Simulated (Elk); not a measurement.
Compton profiles of BeTe (F-43m)

```xyz
2
Lattice="0.0000 2.7700 2.7700 2.7700 0.0000 2.7700 2.7700 2.7700 0.0000" Properties=species:S:1:pos:R:3 pbc="T T T"
Be    0.0000    0.0000    0.0000
Te    4.1550    4.1550    4.1550
```

Level of theory, where no other is named: LDA, all-electron APW+lo in Elk 11.2.3 with local patches, scalar-relativistic. k mesh 8×8×8, Fermi-Dirac smearing of 0.027 eV, RKmax 7.5. Cell and positions are as listed in the database, not relaxed.

The momentum density of the 18 electrons in bands (cores left out) is summed up to 8 bohr⁻¹ and integrated over planes: J(p) = ∬ ρ(p) d²p⊥, in electrons a cell per bohr⁻¹, impulse approximation, no correlation correction.

What are the directional profiles (Cartesian directions)?

| p (bohr⁻¹) | J[100] | J[110] | J[111] |
| --- | --- | --- | --- |
| 0.00 | 7.061 | 7.129 | 6.957 |
| 0.25 | 6.818 | 6.728 | 6.703 |
| 0.50 | 5.667 | 5.520 | 5.762 |
| 0.75 | 3.789 | 4.132 | 3.912 |
| 1.00 | 2.386 | 2.303 | 2.377 |
| 1.25 | 1.875 | 1.846 | 1.843 |
| 1.50 | 1.682 | 1.679 | 1.680 |
| 1.75 | 1.526 | 1.525 | 1.528 |
| 2.00 | 1.356 | 1.348 | 1.345 |
| 2.25 | 1.170 | 1.173 | 1.156 |
| 2.50 | 0.983 | 0.990 | 0.978 |
| 2.75 | 0.805 | 0.797 | 0.812 |
| 3.00 | 0.646 | 0.645 | 0.653 |
| 3.25 | 0.508 | 0.513 | 0.510 |
| 3.50 | 0.392 | 0.390 | 0.390 |
| 3.75 | 0.299 | 0.297 | 0.296 |
| 4.00 | 0.223 | 0.224 | 0.222 |

How many electrons have |p| along the first direction under 4 bohr⁻¹, and how large is the anisotropy?

Twice the area under J[100] is 16.77 (the cutoff trims the planes, and the coarse grid in p adds an error of a per cent or so) of 18; the rest lies at higher momentum, in the tails that orthogonality to the cores and any tightly bound shells give, or beyond the cutoff. Against J[100], the largest difference is J[110] − J[100] near p = 0.75, 0.343, or 4.9 % of J(0).

Limits of these numbers: the listed cell is idealised, measured hot or off later refinements; this read-out of Elk was held against a second program or published values on a few crystals only; momentum cutoff trims the tails of tight shells.

Time and hardware: the Elk run behind this (2 atoms in its input, one SCF iteration) took 72 s of wall time on one thread of Arm Neoverse V1. The command was `OMP_NUM_THREADS=1 elk`. The host was shared, so the time is rough.
